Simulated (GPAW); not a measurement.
A run of GPAW 26.7.0 is set up as follows.

The input run.py:

```python
from ase import Atoms
from ase.dft.bandgap import bandgap
from ase.io import write
from ase.units import Bohr, GPa
from gpaw import GPAW, PW
from gpaw.elf import elf_from_dft_calculation

atoms = Atoms(['Te', 'Te', 'Te', 'Te', 'In', 'In', 'In', 'In'],
              cell=[[-4.30882493, 4.30882493, 3.60053975],
                    [4.30882493, -4.30882493, 3.60053975],
                    [4.30882493, 4.30882493, -3.60053975]],
              scaled_positions=[[0.320823755, 0.820823755, 0.14164751],
                                [0.820823755, 0.679176245, 0.5],
                                [0.179176245, 0.320823755, 0.5],
                                [0.679176245, 0.179176245, 0.85835249],
                                [0.75, 0.25, 0.5],
                                [0.25, 0.75, 0.5],
                                [0.25, 0.25, 0.0],
                                [0.75, 0.75, 0.0]],
              pbc=True)

calc = GPAW(mode=PW(600),
            xc='PBE',
            kpts={'size': (5, 5, 5), 'gamma': True},
            occupations={'name': 'fermi-dirac', 'width': 0.05},
            nbands=60,
            convergence={'density': 1e-05, 'energy': 1e-05},
            maxiter=150,
            txt='gpaw.txt')
atoms.calc = calc
energy = atoms.get_potential_energy()
forces = atoms.get_forces()
stress = atoms.get_stress()
calc.write('gs.gpw')
write('result.traj', atoms)
print(f'Energy: {energy:.6f} eV')
print('Forces (eV/A):')
print(forces.round(4))
print('Stress (GPa):', (stress / GPa).round(3))
print('Fermi level:', round(calc.get_fermi_level(), 4), 'eV')
print(f'Gap: {bandgap(calc)[0]:.4f} eV, direct: {bandgap(calc, direct=True)[0]:.4f} eV')

# fields on the real-space grid
write('density.cube', atoms, data=calc.get_pseudo_density() * Bohr**3)
write('potential.cube', atoms, data=calc.get_electrostatic_potential())
write('elf.cube', atoms, data=elf_from_dft_calculation(calc).data)
```

Potentials or basis: GPAW PAW data sets (gpaw-data 1.2.1), pw.

Launch:

```bash
$ OMP_NUM_THREADS=1 python run.py
```

(1) What does it give for the pressure?

(2) Estimate the band gap on the k mesh.

(3) What does it give for the largest force?

Results:

(1) 0.4 GPa.

(2) 0.10 eV, direct.

(3) 0.202 eV/Å.

Caveat: spin-orbit coupling is left out, which moves the levels of the heavy elements; an odd mesh through Γ misses points on the zone boundary, where band edges often lie.

Run time: the PBE single point behind this (8 atoms in its input) needed 3.6 min of wall time on one thread of Arm Neoverse V2. The host was shared, so the time is rough.
